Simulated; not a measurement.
Crystal: MnPd.

```
Pd Mn
1.0
     3.11013    0.00000    0.00000
     0.00000    3.11013    0.00000
     0.00000    0.00000    3.11013
Pd Mn
1 1
Cartesian
  1.5551 1.5551 1.5551
  0.0000 0.0000 0.0000
```

The cell comes from a database or a generator and needn't be the stable form of this composition.

Base run:

- Program: an electronic-structure code
- Functional: RPBE
- Potentials or basis: built-in PAW
- Cutoff: 420 eV (not typed: the program's choice for these potentials)
- k mesh: 9 × 9 × 9
- Occupations: fermi-dirac, width 0.05 eV
- Spin: collinear spin, ferromagnetic start
- Starting moments: [0.0, 4.0] μB

Its results: band gap on the k mesh none (metal or under the smearing width); pressure 5.8 GPa; net moment 4.40 μB per cell; site moments Pd +0.34; Mn +3.94 μB.

Task: The run is repeated on the same cell with these changes: functional from RPBE to r2SCAN; cutoff from 420 eV (not typed: the program's choice for these potentials) to 500 eV (not typed: the program's choice for these potentials). What comes out?

Result: Band gap on the k mesh none (metal or under the smearing width); pressure 0.6 GPa; net moment 4.64 μB per cell; site moments Pd +0.38; Mn +4.17 μB.

Caveats: the PAW data sets come from PBE, with cores solved anew for the run's functional, which leaves a small shift of forces and pressure; the magnetic or orbital state may not be the lowest (some runs).

Wall time of the runs with 2 atoms in the input: RPBE band structure, 3.7 s; r2SCAN band structure, 7.2 s. They ran on 2 threads of Arm Neoverse V2. Launch command: `dft run input.yaml --threads 2 --pin off --max-ram 5632MiB --backend cpu --events-out ev --progress --plain --runs-dir out`. The times give a sense of scale, and aren't a controlled comparison. The hosts were shared, so the times are rough. The program was a development build.
